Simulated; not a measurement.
# WO2: how the plane-wave cutoff moves the results

All numbers below come from an electronic-structure code, DFT PBEsol, scalar-relativistic, plane waves, PAW.

```
W O
1.0
     3.19732    0.02676    0.01580
     0.04029    4.80061    0.02010
    -3.13918   -0.00650    4.81420
W O
2 4
Cartesian
  -0.0066 2.4441 0.0917
  -1.7151 0.0914 2.5170
  1.6677 3.2608 1.0200
  -0.0069 1.1005 1.4818
  -1.5809 1.4381 3.8465
  0.0887 4.0535 3.3622
```

| Property | Result |
| --- | --- |
| Γ-centred k-mesh | 10×6×6 |
| occupation rule | Gaussian smearing, 0.1 eV |
| spin treatment | unpolarised |
| valence charge of the PAW sets | W 14, O 6 |

The atoms are held and the plane-wave cutoff is swept. Energies are extrapolated to zero smearing and count from the reference run, 600 eV. The cell was strained and its atoms displaced at random, so that forces don't vanish. Spin–orbit coupling is left out. Pressure is positive in compression and holds a correction for the finite cutoff (Pulay stress).

Times are rough; the reference took 50 s on 1 thread of Intel(R) Xeon(R) Processor @ 2.70GHz (shared host), peak memory 0.76 GiB.

(1) One run gave ΔE = 65.1 meV/atom and P = -15.18 GPa. Which plane-wave cutoff did it use, of 200, 250, 300, 350, 420?

## Answers

(1) 350 eV. All runs:

```
cutoff (eV)  ΔE (meV/atom) P (GPa) largest change of a force component (eV/Å) plane waves at Γ  wall time (s)
        200           5370   -15.30                                       1.632               485             14
        250           1383   -16.58                                       0.198               667             18
        300            324   -15.58                                       0.087               883             20
        350           65.1   -15.18                                       0.010              1099             23
        420           4.55   -15.17                                       0.002              1447             31
        600           0.00   -15.16                                       0.000              2503             50
```